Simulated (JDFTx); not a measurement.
Crystal: Li3Sb.

```
Sb Li
1.0
     0.00000    3.27246    3.27246
     3.27246    0.00000    3.27246
     3.27246    3.27246    0.00000
Sb Li
1 3
Direct
  0.00000 0.00000 0.00000
  0.25000 0.25000 0.25000
  0.75000 0.75000 0.75000
  0.50000 0.50000 0.50000
```

The cell comes from a database or a generator and needn't be the stable form of this composition.

```yaml
Program: JDFTx 1.7.0 (patched build)
Task: relaxation of cell and atoms
Functional: LDA
Potentials_or_basis: PseudoDojo-SR-LDA-0.4.1-standard with smoothed tails
Cutoff: 1143 eV
Density_cutoff: 9143 eV
k_mesh: 7 × 7 × 7
Occupations: fermi-dirac, width 0.05 eV
Spin: no spin polarisation
```

At the start: pressure -2.4 GPa; volume 17.52 Å³/atom.

Q: Where does the relaxation end?

A: Over 6 steps the energy falls by 10.3 meV/atom and the volume is 16.24 Å³/atom (-7.3 %); space group Fm-3m (No. 225, to 0.05 Å).

Step by step:
```
step  energy change (eV)  largest force (eV/Å)  pressure (GPa)  volume (Å³)
   1              0.0000                0.0000           -2.43        70.09
   2             -0.0132                0.0000           -2.05        69.15
   3             -0.0413                0.0000            0.15        64.70
   4             -0.0414                0.0000            0.00        64.96
   5             -0.0414                0.0000            0.00        64.96
   6             -0.0414                0.0000            0.00        64.96
```

Final structure:
```
CELL_PARAMETERS angstrom
0.00000 3.19066 3.19066
3.19066 0.00000 3.19066
3.19066 3.19066 0.00000
ATOMIC_POSITIONS crystal
Sb 0.00000 0.00000 0.00000
Li 0.25000 0.25000 0.25000
Li 0.75000 0.75000 0.75000
Li 0.50000 0.50000 0.50000
```

Caveat: the plane waves are those of the starting cell, so after so large a change of volume the result is rough.

Cost: a run of the LDA cell relaxation behind this (4 atoms in its input) took 6.1 min of wall time on one thread of Arm Neoverse V2. The command was `jdftx -c 1 -i Li3Sb.in -o Li3Sb.out`. The host was shared with other jobs, which can slow a run.
